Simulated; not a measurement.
**SrClF: energies, forces and stress near the listed structure**

How do energy, forces, pressure and gap of SrClF change under swapped elements, distortions that keep the symmetry, other functionals? Each case is one self-consistent run.

Computed with an electronic-structure code (DFT PBEsol, scalar-relativistic, plane waves, PAW, unless a step's input says otherwise).

1 further run of the same task is left out (set aside as unsound or not needed).

## (1) The structure to begin with

The structure is tetragonal, space group P4/nmm (No. 129). The conventional cell has a = 4.126 Å, b = 4.126 Å, c = 6.958 Å, α = 90.00°, β = 90.00°, γ = 90.00°. Sr (site symmetry 4mm) is surrounded by 4 F at 2.49 Å and 5 Cl at 3.07 to 3.11 Å. Cl (site symmetry 4mm) has 5 Sr at 3.07 to 3.11 Å as nearest neighbours. F (site symmetry -4m2) is surrounded by 4 Sr at 2.49 Å.

Structure file:

```
CELL_PARAMETERS angstrom
4.12590 0.00000 0.00000
0.00000 4.12590 0.00000
0.00000 0.00000 6.95790
ATOMIC_POSITIONS crystal
Sr 0.50000 0.00000 0.20150
Sr 0.00000 0.50000 0.79850
Cl 0.50000 0.00000 0.64290
Cl 0.00000 0.50000 0.35710
F 0.00000 0.00000 0.00000
F 0.50000 0.50000 0.00000
```

The structure comes from the Crystallography Open Database.

## (2) A change within the space group

What differs from the listed cell: strain xx, yy, zz, yz, xz, xy = +1.5, +1.5, +4.5, +0.0, +0.0, +0.0 %; atoms moved by 0.25 Å root mean square, at most 0.40 Å.

Input file input.yaml:

```yaml
crystal:
  lattice:
    - [4.185808068, 0.0, 0.0]
    - [0.0, 4.185808068, 0.0]
    - [0.0, 0.0, 7.267665708]
  atoms:
    - { symbol: Sr, position: [0.5, 0.0, 0.2254097069] }
    - { symbol: Sr, position: [0.0, 0.5, 0.7745902931] }
    - { symbol: Cl, position: [0.5, 0.0, 0.7003569649] }
    - { symbol: Cl, position: [0.0, 0.5, 0.2996430351] }
    - { symbol: F, position: [0.0, 0.0, 0.0] }
    - { symbol: F, position: [0.5, 0.5, 0.0] }
basis:
  ecutwfc: 420
kpoints:
  mp_grid: { grid: [6, 6, 4] }
hamiltonian:
  xc: pbesol
scf:
  occupations: { method: gaussian, width: 0.02 }
output:
  forces: true
  stress: true
  eigenvalues: true
```

What it wrote, shortened:

```text
Warning: RAYON_NUM_THREADS=1 ignored (pool sized by the plan → 1); use --threads N
[...]
Pseudopotentials: kind: paw
Pseudopotential: Sr, paw, valence charge 10, recommended cutoff 420 eV (normal), Sr.paw
Pseudopotential: Cl, paw, valence charge 7, recommended cutoff 420 eV (normal), Cl.paw
Pseudopotential: F, paw, valence charge 7, recommended cutoff 420 eV (normal), F.paw
Functional definition: PBEsol
[...]
Crystal: 6 atoms, lattice volume = 127.337 Å³
Basis set: ecut = 420 eV, 2441 PW (Γ), exchange–correlation on 60×60×100 points (8 copies of the dense FFT grid, shifted against one another)
Bands: 30, of which v1, the nominal top of the filled ones, is band 24 counted from 1 (23 counted from 0)
Symmetry: 16 space group operations
Space group: P4/nmm (ITA 129), of the structure as read, at distance tolerance 5.0e-5 Å
k-points: 30 of 144
[...]
SCF iter   1: F=—  HF=-10719.911000 eV  |F-HF|=—  |Δ(HF+E_count)|=         —  Δρ=9.17e-3  dr2=8.04e-2  ethr=1.77e-3  ⟨swp⟩=10.9  Hψ=5642  notcnv=0
[...]
SCF iter   7: F=-10719.891387 eV  HF=-10719.891387 eV  |F-HF|=6.56e-9  |Δ(HF+E_count)|=   8.18e-8  Δρ=2.06e-6  dr2=6.65e-9  ethr=2.08e-10  ⟨swp⟩=9.9  Hψ=4361  notcnv=0
[...]
SCF converged after 7 iterations
Free energy (F): -10719.891387 eV
[...]
E sigma→0 (E₀):  -10719.891387 eV
Fermi energy:    6.411379 eV
[...]
--- Forces (eV/Å), atoms counted from 1 ---
  atom   1  Sr     0.00000000     0.00000000    -1.94408346
  atom   2  Sr     0.00000000     0.00000000     1.94408346
  atom   3  Cl     0.00000000     0.00000000    -1.26922651
  atom   4  Cl     0.00000000     0.00000000     1.26922651
  atom   5  F      0.00000000     0.00000000     0.00000000
  atom   6  F      0.00000000     0.00000000     0.00000000
[...]
--- Stress (GPa, compression-positive) ---
       -2.870643       0.000000       0.000000
        0.000000      -2.870643       0.000000
        0.000000       0.000000      -6.376736
  P = ⅓ Tr σ = -4.0393 GPa (-40.393 kbar)
--- Band table (eV; the first three rows and the last of 30) ---
[...]
```

It took 5.7 s on 1 thread of an Arm CPU, shared host; peak memory 0.39 GiB.

## (3) A distortion that keeps the symmetry

Against the listed cell: strain xx, yy, zz, yz, xz, xy = -1.0, -1.0, -7.0, +0.0, +0.0, +0.0 %; atoms moved by 0.03 Å root mean square, at most 0.05 Å.

Input file input.yaml:

```yaml
crystal:
  lattice:
    - [4.086126324, 0.0, 0.0]
    - [0.0, 4.086126324, 0.0]
    - [0.0, 0.0, 6.473351844]
  atoms:
    - { symbol: Sr, position: [0.5, 0.0, 0.2088245945] }
    - { symbol: Sr, position: [0.0, 0.5, 0.7911754055] }
    - { symbol: Cl, position: [0.5, 0.0, 0.6414435722] }
    - { symbol: Cl, position: [0.0, 0.5, 0.3585564278] }
    - { symbol: F, position: [0.0, 0.0, 0.0] }
    - { symbol: F, position: [0.5, 0.5, 0.0] }
basis:
  ecutwfc: 420
kpoints:
  mp_grid: { grid: [6, 6, 4] }
hamiltonian:
  xc: pbesol
scf:
  occupations: { method: gaussian, width: 0.02 }
output:
  forces: true
  stress: true
  eigenvalues: true
```

What it wrote, shortened:

```text
Warning: RAYON_NUM_THREADS=1 ignored (pool sized by the plan → 1); use --threads N
[...]
Pseudopotentials: kind: paw
Pseudopotential: Sr, paw, valence charge 10, recommended cutoff 420 eV (normal), Sr.paw
Pseudopotential: Cl, paw, valence charge 7, recommended cutoff 420 eV (normal), Cl.paw
Pseudopotential: F, paw, valence charge 7, recommended cutoff 420 eV (normal), F.paw
Functional definition: PBEsol
[...]
Crystal: 6 atoms, lattice volume = 108.082 Å³
Basis set: ecut = 420 eV, 2133 PW (Γ), exchange–correlation on 60×60×90 points (8 copies of the dense FFT grid, shifted against one another)
Bands: 30, of which v1, the nominal top of the filled ones, is band 24 counted from 1 (23 counted from 0)
Symmetry: 16 space group operations
Space group: P4/nmm (ITA 129), of the structure as read, at distance tolerance 4.8e-5 Å
k-points: 30 of 144
[...]
SCF iter   1: F=—  HF=-10720.890975 eV  |F-HF|=—  |Δ(HF+E_count)|=         —  Δρ=9.92e-3  dr2=7.76e-2  ethr=1.77e-3  ⟨swp⟩=11.2  Hψ=5576  notcnv=0
[...]
SCF iter   7: F=-10720.869735 eV  HF=-10720.869735 eV  |F-HF|=7.84e-10  |Δ(HF+E_count)|=   5.40e-8  Δρ=1.45e-6  dr2=3.50e-9  ethr=1.21e-10  ⟨swp⟩=3.0  Hψ=3218  notcnv=0
[...]
SCF converged after 7 iterations
Free energy (F): -10720.869735 eV
[...]
E sigma→0 (E₀):  -10720.869735 eV
Fermi energy:    8.253119 eV
[...]
--- Forces (eV/Å), atoms counted from 1 ---
  atom   1  Sr    -0.00000000     0.00000000    -0.46722574
  atom   2  Sr     0.00000000     0.00000000     0.46722574
  atom   3  Cl     0.00000000     0.00000000     0.28432480
  atom   4  Cl    -0.00000000     0.00000000    -0.28432480
  atom   5  F      0.00000000     0.00000000    -0.00000000
  atom   6  F     -0.00000000     0.00000000     0.00000000
[...]
--- Stress (GPa, compression-positive) ---
        2.781142       0.000000      -0.000000
        0.000000       2.781142       0.000000
       -0.000000       0.000000       7.034640
  P = ⅓ Tr σ = 4.1990 GPa (41.990 kbar)
--- Band table (eV; the first three rows and the last of 30) ---
[...]
```

It took 5.5 s on 1 thread of an Arm CPU, shared host; peak memory 0.37 GiB.

## (4) A distortion that keeps the symmetry

What differs from the listed cell: strain xx, yy, zz, yz, xz, xy = +5.6, +5.6, +2.6, +0.0, +0.0, +0.0 %; atoms moved by 0.25 Å root mean square, at most 0.43 Å.

Input file input.yaml:

```yaml
crystal:
  lattice:
    - [4.355341299, 0.0, 0.0]
    - [0.0, 4.355341299, 0.0]
    - [0.0, 0.0, 7.136091819]
  atoms:
    - { symbol: Sr, position: [0.5, 0.0, 0.1398668242] }
    - { symbol: Sr, position: [0.0, 0.5, 0.8601331758] }
    - { symbol: Cl, position: [0.5, 0.0, 0.6342786] }
    - { symbol: Cl, position: [0.0, 0.5, 0.3657214] }
    - { symbol: F, position: [0.0, 0.0, 0.0] }
    - { symbol: F, position: [0.5, 0.5, 0.0] }
basis:
  ecutwfc: 420
kpoints:
  mp_grid: { grid: [6, 6, 4] }
hamiltonian:
  xc: pbesol
scf:
  occupations: { method: gaussian, width: 0.02 }
output:
  forces: true
  stress: true
  eigenvalues: true
```

What it wrote, shortened:

```text
Warning: RAYON_NUM_THREADS=1 ignored (pool sized by the plan → 1); use --threads N
[...]
Pseudopotentials: kind: paw
Pseudopotential: Sr, paw, valence charge 10, recommended cutoff 420 eV (normal), Sr.paw
Pseudopotential: Cl, paw, valence charge 7, recommended cutoff 420 eV (normal), Cl.paw
Pseudopotential: F, paw, valence charge 7, recommended cutoff 420 eV (normal), F.paw
Functional definition: PBEsol
[...]
Crystal: 6 atoms, lattice volume = 135.365 Å³
Basis set: ecut = 420 eV, 2615 PW (Γ), exchange–correlation on 60×60×96 points (8 copies of the dense FFT grid, shifted against one another)
Bands: 30, of which v1, the nominal top of the filled ones, is band 24 counted from 1 (23 counted from 0)
Symmetry: 16 space group operations
Space group: P4/nmm (ITA 129), of the structure as read, at distance tolerance 5.1e-5 Å
k-points: 30 of 144
[...]
SCF iter   1: F=—  HF=-10719.704389 eV  |F-HF|=—  |Δ(HF+E_count)|=         —  Δρ=9.12e-3  dr2=8.56e-2  ethr=1.77e-3  ⟨swp⟩=9.0  Hψ=5335  notcnv=0
[...]
SCF iter   7: F=-10719.681157 eV  HF=-10719.681157 eV  |F-HF|=7.43e-9  |Δ(HF+E_count)|=   3.06e-7  Δρ=2.94e-6  dr2=1.04e-8  ethr=2.08e-10  ⟨swp⟩=9.6  Hψ=4705  notcnv=0
[...]
SCF converged after 7 iterations
Free energy (F): -10719.681157 eV
[...]
E sigma→0 (E₀):  -10719.681157 eV
Fermi energy:    6.129439 eV
[...]
--- Forces (eV/Å), atoms counted from 1 ---
  atom   1  Sr     0.00000000     0.00000000     2.20298399
  atom   2  Sr     0.00000000     0.00000000    -2.20298399
  atom   3  Cl     0.00000000     0.00000000     0.99845077
  atom   4  Cl     0.00000000     0.00000000    -0.99845077
  atom   5  F      0.00000000     0.00000000     0.00000000
  atom   6  F      0.00000000     0.00000000    -0.00000000
[...]
--- Stress (GPa, compression-positive) ---
       -0.332190       0.000000       0.000000
        0.000000      -0.332190       0.000000
        0.000000       0.000000      -4.678319
  P = ⅓ Tr σ = -1.7809 GPa (-17.809 kbar)
--- Band table (eV; the first three rows and the last of 30) ---
[...]
```

Wall time 5.2 s (1 thread of an Arm CPU, shared host); peak memory 0.39 GiB.

## (5) Substitution of an element, cell strained: Sr → Ba, first probe

The change: Ba takes all sites of Sr, and lengths are scaled by 1.034 as a first guess of the size; strain xx, yy, zz, yz, xz, xy = +1.1, +1.1, +1.1, +0.0, +0.0, +0.0 %.

Input file input.yaml:

```yaml
crystal:
  lattice:
    - [4.3125137577, 0.0, 0.0]
    - [0.0, 4.3125137577, 0.0]
    - [0.0, 0.0, 7.2726046377]
  atoms:
    - { symbol: Ba, position: [0.5, 0.0, 0.2015] }
    - { symbol: Ba, position: [0.0, 0.5, 0.7985] }
    - { symbol: Cl, position: [0.5, 0.0, 0.6429] }
    - { symbol: Cl, position: [0.0, 0.5, 0.3571] }
    - { symbol: F, position: [0.0, 0.0, 0.0] }
    - { symbol: F, position: [0.5, 0.5, 0.0] }
basis:
  ecutwfc: 420
kpoints:
  mp_grid: { grid: [4, 4, 4] }
hamiltonian:
  xc: pbesol
scf:
  occupations: { method: gaussian, width: 0.1 }
output:
  forces: true
  stress: true
  eigenvalues: true
```

What it wrote, shortened:

```text
[...]
SCF converged after 7 iterations
Free energy (F): -15461.938593 eV
[...]
E sigma→0 (E₀):  -15461.938593 eV
Fermi energy:    7.352457 eV
[...]
--- Forces (eV/Å), atoms counted from 1 ---
  atom   1  Ba     0.00000000     0.00000000     0.29865635
  atom   2  Ba     0.00000000     0.00000000    -0.29865635
  atom   3  Cl     0.00000000     0.00000000     0.09725619
  atom   4  Cl     0.00000000     0.00000000    -0.09725619
  atom   5  F      0.00000000     0.00000000     0.00000000
  atom   6  F      0.00000000     0.00000000    -0.00000000
[...]
--- Stress (GPa, compression-positive) ---
        0.472917       0.000000       0.000000
        0.000000       0.472917       0.000000
        0.000000       0.000000      -0.145669
  P = ⅓ Tr σ = 0.2667 GPa (2.667 kbar)
--- Band table (eV; the first three rows and the last of 18) ---
[...]
```

Run time: 4.2 s. Hardware: 1 thread of an Arm CPU, shared host; peak memory 0.38 GiB.

## (6) Substitution of an element, cell strained: Sr → Ba

input.yaml, as its differences from that of step 5:

```diff
@@ -15,3 +15,3 @@
 kpoints:
-  mp_grid: { grid: [4, 4, 4] }
+  mp_grid: { grid: [6, 6, 4] }
 hamiltonian:
@@ -19,3 +19,3 @@
 scf:
-  occupations: { method: gaussian, width: 0.1 }
+  occupations: { method: gaussian, width: 0.02 }
 output:
@@ -24 +24,2 @@
   eigenvalues: true
+  populations: true
```

What it wrote, shortened:

```text
Warning: RAYON_NUM_THREADS=1 ignored (pool sized by the plan → 1); use --threads N
[...]
Pseudopotentials: kind: paw
Pseudopotential: Ba, paw, valence charge 10, recommended cutoff 420 eV (normal), Ba.paw
Pseudopotential: Cl, paw, valence charge 7, recommended cutoff 420 eV (normal), Cl.paw
Pseudopotential: F, paw, valence charge 7, recommended cutoff 420 eV (normal), F.paw
Functional definition: PBEsol
[...]
Crystal: 6 atoms, lattice volume = 135.254 Å³
Basis set: ecut = 420 eV, 2617 PW (Γ), exchange–correlation on 60×60×100 points (8 copies of the dense FFT grid, shifted against one another)
Bands: 30, of which v1, the nominal top of the filled ones, is band 24 counted from 1 (23 counted from 0)
Symmetry: 16 space group operations
Space group: P4/nmm (ITA 129), of the structure as read, at distance tolerance 5.1e-5 Å
k-points: 30 of 144
[...]
SCF converged after 7 iterations
Free energy (F): -15461.938586 eV
[...]
E sigma→0 (E₀):  -15461.938586 eV
Fermi energy:    7.351739 eV
[...]
--- Forces (eV/Å), atoms counted from 1 ---
  atom   1  Ba     0.00000000     0.00000000     0.29862009
  atom   2  Ba     0.00000000     0.00000000    -0.29862009
  atom   3  Cl     0.00000000     0.00000000     0.09722371
  atom   4  Cl     0.00000000     0.00000000    -0.09722371
  atom   5  F      0.00000000     0.00000000    -0.00000000
  atom   6  F      0.00000000     0.00000000     0.00000000
[...]
--- Stress (GPa, compression-positive) ---
        0.472206       0.000000       0.000000
        0.000000       0.472206       0.000000
        0.000000       0.000000      -0.145911
  P = ⅓ Tr σ = 0.2662 GPa (2.662 kbar)
--- Band table (eV; the first three rows and the last of 30) ---
[...]
--- Löwdin populations: 6 sites ---
  site symbol       q [e]
     0     Ba      8.2839
     1     Ba      8.2839
     2     Cl      7.7054
     3     Cl      7.7054
     4      F      7.7751
     5      F      7.7751
  spilling = 0.009815 (of n_electrons = 48.000000)
```

Run time: 7.8 s. Hardware: 1 thread of an Arm CPU, shared host; peak memory 0.4 GiB.

By site:

```csv
atom,Löwdin electrons
Ba1,8.28
Ba2,8.28
Cl3,7.71
Cl4,7.71
F5,7.78
F6,7.78
```

The Löwdin counts miss 0.47 of the 48 electrons, which the atomic orbitals do not span, so they are no charges.

## (7) Another functional, on a distorted cell: LDA

The change: strain xx, yy, zz, yz, xz, xy = -3.5, -3.5, +5.5, +0.0, +0.0, +0.0 %; atoms moved by 0.06 Å root mean square, at most 0.10 Å.

Input file input.yaml:

```yaml
crystal:
  lattice:
    - [3.98190609, 0.0, 0.0]
    - [0.0, 3.98190609, 0.0]
    - [0.0, 0.0, 7.34128029]
  atoms:
    - { symbol: Sr, position: [0.5, 0.0, 0.1869861444] }
    - { symbol: Sr, position: [0.0, 0.5, 0.8130138556] }
    - { symbol: Cl, position: [0.5, 0.0, 0.6393741716] }
    - { symbol: Cl, position: [0.0, 0.5, 0.3606258284] }
    - { symbol: F, position: [0.0, 0.0, 0.0] }
    - { symbol: F, position: [0.5, 0.5, 0.0] }
basis:
  ecutwfc: 420
kpoints:
  mp_grid: { grid: [6, 6, 4] }
hamiltonian:
  xc: lda
scf:
  occupations: { method: gaussian, width: 0.02 }
output:
  forces: true
  stress: true
  eigenvalues: true
  populations: true
```

What it wrote, shortened:

```text
Warning: RAYON_NUM_THREADS=1 ignored (pool sized by the plan → 1); use --threads N
[...]
Pseudopotentials: kind: paw
Pseudopotential: Sr, paw, valence charge 10, recommended cutoff 420 eV (normal), Sr.paw
Pseudopotential: Cl, paw, valence charge 7, recommended cutoff 420 eV (normal), Cl.paw
Pseudopotential: F, paw, valence charge 7, recommended cutoff 420 eV (normal), F.paw
Functional definition: SPW92
[...]
Crystal: 6 atoms, lattice volume = 116.400 Å³
Basis set: ecut = 420 eV, 2273 PW (Γ)
Bands: 30, of which v1, the nominal top of the filled ones, is band 24 counted from 1 (23 counted from 0)
Symmetry: 16 space group operations
Space group: P4/nmm (ITA 129), of the structure as read, at distance tolerance 4.9e-5 Å
k-points: 30 of 144
[...]
SCF iter   1: F=—  HF=-10578.676601 eV  |F-HF|=—  |Δ(HF+E_count)|=         —  Δρ=1.26e-2  dr2=1.43e-1  ethr=1.77e-3  ⟨swp⟩=9.5  Hψ=5393  notcnv=0
[...]
SCF converged after 7 iterations
Free energy (F): -10578.633902 eV
[...]
E sigma→0 (E₀):  -10578.633902 eV
Fermi energy:    7.498517 eV
[...]
--- Forces (eV/Å), atoms counted from 1 ---
  atom   1  Sr     0.00000000     0.00000000     0.72422024
  atom   2  Sr     0.00000000     0.00000000    -0.72422024
  atom   3  Cl     0.00000000     0.00000000     0.37340955
  atom   4  Cl     0.00000000     0.00000000    -0.37340955
  atom   5  F      0.00000000     0.00000000     0.00000000
  atom   6  F      0.00000000     0.00000000    -0.00000000
[...]
--- Stress (GPa, compression-positive) ---
       -1.277345       0.000000       0.000000
        0.000000      -1.277345       0.000000
        0.000000       0.000000      -3.305261
  P = ⅓ Tr σ = -1.9533 GPa (-19.533 kbar)
--- Band table (eV; the first three rows and the last of 30) ---
[...]
--- Löwdin populations: 6 sites ---
  site symbol       q [e]
     0     Sr      8.3272
     1     Sr      8.3272
     2     Cl      7.6842
     3     Cl      7.6842
     4      F      7.7655
     5      F      7.7655
  spilling = 0.009297 (of n_electrons = 48.000000)
```

Wall time 6 s (1 thread of an Arm CPU, shared host); peak memory 0.35 GiB.

By site:

```csv
atom,Löwdin electrons
Sr1,8.33
Sr2,8.33
Cl3,7.68
Cl4,7.68
F5,7.77
F6,7.77
```

The Löwdin counts miss 0.45 of the 48 electrons, which the atomic orbitals do not span, so they are no charges.

## (8) All points side by side

```
step                                                case  energy (meV/atom)  pressure (GPa)  largest force (eV/Å)  gap on the mesh (eV)
                                listed cell, run earlier                  0            -1.5                  0.10                  5.74
   2                     a change within the space group             +187.4            -4.0                  1.94                  4.95
   3                a distortion that keeps the symmetry              +24.3             4.2                  0.47                  5.61
   4                a distortion that keeps the symmetry             +222.4            -1.8                  2.20                  4.24
   6  substitution of an element, cell strained: Sr → Ba                n/a             0.3                  0.30                  5.26
   7        another functional, on a distorted cell: LDA                n/a            -2.0                  0.72                  5.60
```

Energies are counted from the listed cell, with the smearing taken to zero. Other atoms or functionals have another zero of energy (n/a). 

What this shows: The listed cell carries -1.5 GPa and forces up to 0.10 eV/Å at this level, so it is not this functional's equilibrium. The comparable points lie above the listed cell. The costliest is step 4, at 222 meV/atom. Among the distorted cells of the listed formula and level the largest force, 2.20 eV/Å, comes in step 4, shared by 2 atoms. Among the distorted cells of the listed formula and level the gap runs from 4.24 eV to 5.61 eV.

These are semilocal Kohn-Sham gaps, which aren't the measured quantity. Such gaps usually fall short of the measured ones.
